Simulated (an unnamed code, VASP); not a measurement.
## One calculation of TiB, two programs

```xyz
2
Lattice="0.0000 2.0380 2.0695 2.0380 0.0000 2.0695 2.0380 2.0380 0.0000" Properties=species:S:1:pos:R:3 pbc="T T T"
Ti    3.0570    3.0570    3.1042
B     0.0000    0.0000    0.0000
```

Change from the starting cell: strain -0.030 along x and y, -0.015 along z, atoms carried along.

Alike in both runs: task single point; functional PBE; k mesh 20 × 20 × 20; occupations gaussian, width 0.15 eV; no spin polarisation.

|  | VASP | unnamed code |
| --- | --- | --- |
| version | VASP 6.6.1 | unnamed code |
| potentials or method | VASP PAW PBE potentials, release 64 (Ti_sv, B) | scalar-relativistic, plane waves, PAW |
| plane-wave cutoff (eV) | 520 | 420 |
| valence electrons in the cell | 15 | 15 |

```csv
,VASP,unnamed code,unnamed code less VASP
gap on the k mesh at the Fermi level (eV),none,none,-
pressure (GPa),155.8,156.6,+0.77
largest component of the traceless stress (GPa),2.74,2.77,+0.036
```

A gap of «none» marks a metal or a gap that the smearing closes.

Caveats: the cell as given lies far from equilibrium; so large a pressure means that the cell lies far from this level's equilibrium, or that cutoff or potentials fall short (VASP).
